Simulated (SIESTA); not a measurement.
Runs of SIESTA 5.4.2 on HgTe. The structure is tetragonal, space group I-4m2 (No. 119). Conventional cell: a = 6.091 Å, b = 6.091 Å, c = 3.119 Å, α = 90.00°, β = 90.00°, γ = 90.00°. Hg (site symmetry -4m2) is surrounded by 2 Hg at 3.12 Å and 4 Te at 3.14 Å. Te (site symmetry -4m2) is surrounded by 2 Te at 3.12 Å and 4 Hg at 3.14 Å. Measurements of this composition are mostly on another form, of space group No. 216.

| task | level | cell | k mesh | force tolerance | mesh quality | gap on the mesh (eV) | pressure (GPa) | relaxed volume (Å³/atom) |
| --- | --- | --- | --- | --- | --- | --- | --- | --- |
| single point | PBE | as given | 10 × 10 × 10 | - | not flagged | none | -1.3 | - |
| relaxation of cell and atoms | PBE | relaxed | 6 × 6 × 6 | 0.01 eV/Å | coarse | none | 0.0 | 28.41 |
| relaxation of cell and atoms | vdW-DF | relaxed | 6 × 6 × 6 | 0.01 eV/Å | coarse | none | 0.0 | (a) |
| single point | PBE | atoms moved at random, drawn with an rms of 0.05 Å | 10 × 10 × 10 | - | not flagged | none | -1.2 | - |

Alike in all rows: potentials or basis PseudoDojo 0.4 standard (PBE files), DZP (energy shift 0.003 Ry; two zetas on semicore shells); no spin polarisation; smearing fermi-dirac 0.05 eV; grid cutoff 800 Ry; energy shift 0.003 Ry.

Question: Estimate the missing entries.

Answer: (a) 39.08.

Caveats: some runs use coarse meshes; short orbitals over semicore shells can move pressures by several GPa; the valence orbitals were made in a potential fitted to the semicore shell under them, which widens gaps by tenths of an eV or more; the basis of atomic orbitals isn't converged, which shifts pressures, moduli and gaps; the volume moved by over 15 % (some runs); the potentials were made for another functional, which shifts forces and pressure (some runs).

A k mesh can miss the band edges, and the runs leave out spin-orbit coupling on Hg, Te.

A gap of «none» marks a metal or a gap under the smearing width.

Wall times with 2 atoms in the input: PBE single point (2 runs), 53 to 54 s each on one thread of AMD EPYC 9R45 (Zen 5); PBE cell relaxation, 5.1 min on one thread of Intel Xeon 6975P-C (Granite Rapids); vdW-DF cell relaxation, 18 min on one thread of Intel Xeon 6975P-C (Granite Rapids). The times give a sense of scale, and aren't a controlled comparison. The hosts were shared, so the times are rough.
